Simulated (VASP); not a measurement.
# k-point mesh for one kind of calculation, energy against forces

VASP 6.6.1, self-consistent run. Wanted: energy within 10 meV/atom; forces within 0.05 eV/Å; stress within 1 GPa; levels at the zone centre within 0.05 eV.

How a row was found: one setting at a time is tightened, the rest of the input stays as it is, and the loosest value from which all tighter runs agree with the tightest within half of the tolerance is taken.

| Material | Functional | Energy: mesh (spacing, 1/Å) | Forces: mesh (spacing, 1/Å) | Stress: mesh (spacing, 1/Å) | Levels at the zone centre: mesh (spacing, 1/Å) |
|---|---|---|---|---|---|
| MgI₂ (P3m1) | PBE+D4 | 5 × 5 × 3 (0.35) | 3 × 3 × 2 (0.58) | 4 × 4 × 2 (0.45) | 3 × 3 × 2 (0.58) |
| RbBr (I4mm) | LDA | 3 × 3 × 3 (0.53) | ≤ 2 × 2 × 2 (≥ 0.79) | ≤ 2 × 2 × 2 (≥ 0.79) | 3 × 3 × 3 (0.53) |
| C (Imma) | PBEsol | 6 × 6 × 6 (0.51) | 5 × 5 × 5 (0.61) | 5 × 5 × 5 (0.61) | ≤ 4 × 4 × 4 (≥ 0.76) |
| RbBr (I4mm) | PBE | 3 × 3 × 3 (0.53) | ≤ 2 × 2 × 2 (≥ 0.80) | ≤ 2 × 2 × 2 (≥ 0.80) | 3 × 3 × 3 (0.53) |
| BN (R3m) | PBE+D3(BJ) | 5 × 5 × 5 (0.59) | ≤ 3 × 3 × 3 (≥ 0.99) | ≤ 3 × 3 × 3 (≥ 0.99) | 4 × 4 × 4 (0.74) |
| HfO₂ (Pmm2) | PBE | 3 × 3 × 3 (0.59) | 3 × 3 × 2 (0.61) | 3 × 3 × 3 (0.59) | 3 × 3 × 2 (0.61) |

A ≤ means that even the loosest run tried was enough; a > means that the value before the tightest run was still off, so the need isn't settled.

The spacing is the largest over the three reciprocal axes, with the factor 2π.

In 6 of the 6 series the energy asks for a tighter value than the forces.

Wall times: PBEsol relaxation (2 atoms), 4.8 min on one MPI rank; PBE+D4 relaxation (3 atoms), 7.2 min on one MPI rank; PBE relaxation (2 runs, 2 to 6 atoms), 7.2 to 11 min each on 1 to 2 MPI ranks; PBE+D3(BJ) relaxation (2 atoms), 29 min on one MPI rank; LDA relaxation with spin-orbit coupling (2 atoms), 36 min on one MPI rank. They ran on various AMD EPYC and Intel Xeon processors. The times give a sense of scale, and aren't a controlled comparison. The hosts were shared with other jobs.
